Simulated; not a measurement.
Program: an electronic-structure code.

input.yaml

```yaml
crystal:
  lattice:
    - [0.0, 4.6662, 4.6662]
    - [4.6662, 0.0, 4.6662]
    - [4.6662, 4.6662, 0.0]
  atoms:
    - { symbol: Li, position: [0.125, 0.125, 0.125] }
    - { symbol: Li, position: [0.375, 0.375, 0.375] }
    - { symbol: O, position: [0.0, 0.0, 0.0] }
    - { symbol: Li, position: [0.125, 0.125, 0.625] }
    - { symbol: Li, position: [0.375, 0.375, 0.875] }
    - { symbol: O, position: [0.0, 0.0, 0.5] }
    - { symbol: Li, position: [0.125, 0.625, 0.125] }
    - { symbol: Li, position: [0.375, 0.875, 0.375] }
    - { symbol: O, position: [0.0, 0.5, 0.0] }
    - { symbol: Li, position: [0.125, 0.625, 0.625] }
    - { symbol: Li, position: [0.375, 0.875, 0.875] }
    - { symbol: O, position: [0.0, 0.5, 0.5] }
    - { symbol: Li, position: [0.625, 0.125, 0.125] }
    - { symbol: Li, position: [0.875, 0.375, 0.375] }
    - { symbol: O, position: [0.5, 0.0, 0.0] }
    - { symbol: Li, position: [0.625, 0.125, 0.625] }
    - { symbol: Li, position: [0.875, 0.375, 0.875] }
    - { symbol: O, position: [0.5, 0.0, 0.5] }
    - { symbol: Li, position: [0.625, 0.625, 0.125] }
    - { symbol: Li, position: [0.875, 0.875, 0.375] }
    - { symbol: O, position: [0.5, 0.5, 0.0] }
    - { symbol: Li, position: [0.625, 0.625, 0.625] }
    - { symbol: Li, position: [0.875, 0.875, 0.875] }
    - { symbol: O, position: [0.5, 0.5, 0.5] }
basis:
  ecutwfc: 420.0
kpoints:
  mp_grid: { grid: [2, 2, 2] }
hamiltonian:
  xc: lda
scf:
  occupations: { method: fermi_dirac, width: 0.05 }
  lower_state_search: "off"
md:
  timestep: 1
  n_steps: 400
  ensemble: npt_langevin
  temperature: 1200.0
  initial_velocities: maxwell_boltzmann
  seed: 604209
  friction: 0.01
  pressure: 0.0
  fix_cell: [angles]
```

Run as:

```bash
$ dft run input.yaml --threads 1 --pin off --max-ram 3072MiB --backend cpu --events-out ev --progress --plain --runs-dir out
```

Problem. What happens?

Solution. The program refused the input.

```
Error: invalid value for `md.fix_cell`: [angles] moves the lengths of a cell of three orthogonal vectors, or of a hexagonal pair and its axis, to one part in 10,000 — type the conventional cell (crystal.reduce_to_primitive: false), its vectors to more digits where they are rounded, or move the angles too (md.fix_cell: [])
```

Run time: the LDA dynamics run behind this (24 atoms in its input) lasted 0.08 s of wall time on one thread of Arm Neoverse V1, with a peak memory of 0.093 GiB. The host was shared with other jobs. The program was a development build.
